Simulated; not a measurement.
Theory: DFT PBE, scalar-relativistic, plane waves, PAW. All cells share a 420 eV cutoff and Γ-centred k meshes spaced at most about 0.3 Å⁻¹ (about 0.25 or finer for metals, 2π included). No spin polarisation.

Each guess is relaxed in cell and atoms at zero pressure, on a coarse mesh first where it starts far from rest and then on a converged one. The steps can't lower the symmetry of the start, but it can rise. Energies are static (0 K, no zero-point motion).

This guess for BPd3 isn't its lowest structure:

```
B Pd
1.0
     3.71975    0.00000    0.00000
     0.00000    3.71975    0.00000
     0.00000    0.00000    3.71975
B Pd
1 3
Cartesian
  0.0000 0.0000 0.0000
  1.8599 1.8599 0.0000
  1.8599 0.0000 1.8599
  0.0000 1.8599 1.8599
```

Question: Where does the relaxation end?

Answer: Pm-3m at 12.9 Å³/atom → Pm-3m (Cu3Au (L1_2) type) at 13.4 Å³/atom. Conventional cell: a = 3.771 Å. B has 12 Pd at 2.67 Å; Pd is surrounded by 4 B at 2.67 Å and 8 Pd at 2.67 Å.

```xyz
4
Lattice="3.7709 0.0000 0.0000 0.0000 3.7709 0.0000 0.0000 0.0000 3.7709" Properties=species:S:1:pos:R:3 pbc="T T T"
B     0.0000    0.0000    0.0000
Pd    0.0000    1.8855    1.8855
Pd    1.8855    0.0000    1.8855
Pd    1.8855    1.8855    0.0000
```

Question: How far does this end lie above the lowest form of BPd3 relaxed in the same way, and what is that form?

Answer: It lies 0.69 eV/atom above the lowest of the 6 forms computed, a structure that the Crystallography Open Database (COD) lists. Space group Pnma (No. 62), orthorhombic, a = 5.517 Å, b = 7.697 Å, c = 4.889 Å. B has 6 Pd at 2.16–2.21 Å; around Pd on a site of symmetry m lie 2 B at 2.16–2.21 Å and 12 Pd at 2.84–2.97 Å; Pd on a site of symmetry 1 has 2 B at 2.18–2.19 Å, 11 Pd at 2.74–2.97 Å and 1 B at 2.77 Å. That form has 13.0 Å³/atom and no gap on its mesh, nor has the guess's end. Counting Pd atoms around B (those within 1.25 times the shortest such distance or 1.15 times the sum of covalent radii; the shortest distance is added where it is long for a bond), the guess's end has B 12 from 2.7 Å and the lowest form has B 6.

Some types were kept out of the candidates beforehand, so the set may lack a known form.
